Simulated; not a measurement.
**An inverse problem**

Cell vectors (Å):

```
 4.0361  0.0000  0.0000
-2.0180  3.4954  0.0000
 0.0000  0.0000  9.2839
```

```json
{"atom": "X", "a": "0.6885", "b": "0.0000", "c": "0.6667"}
{"atom": "X", "a": "0.0000", "b": "0.6885", "c": "0.3333"}
{"atom": "X", "a": "0.3115", "b": "0.3115", "c": "0.0000"}
{"atom": "S", "a": "0.5174", "b": "0.0000", "c": "0.1667"}
{"atom": "S", "a": "0.0000", "b": "0.5174", "c": "0.8333"}
{"atom": "S", "a": "0.4826", "b": "0.4826", "c": "0.5000"}
```

Level of theory: LDA, all-electron LAPW, scalar-relativistic. k mesh 6×6×2, strains of ±0.005, fixed occupations.

Elastic constants of a crystal by Kohn-Sham DFT: slopes of the stress over finite engineering strains of the given cell, Voigt indices, Cartesian axes as in the cell vectors.

```tsv
index	elastic (GPa)
11	57.2
12	18
13	28.6
14	-10.1
33	69.9
44	22.8
```

All X atoms are one element. Which one was computed?

Hg; the crystal is HgS (P3_221).

Keep in mind: constants at zero field, no piezoelectric stiffening; no spin-orbit coupling on heavy atoms.

The LDA elastic-constant run behind this (6 atoms in its input) took 32 min of wall time on 2 threads of Intel Xeon Platinum 8488C (Sapphire Rapids), with a peak memory of 1 GiB. The host was shared, so the time is rough. The program was a development build.
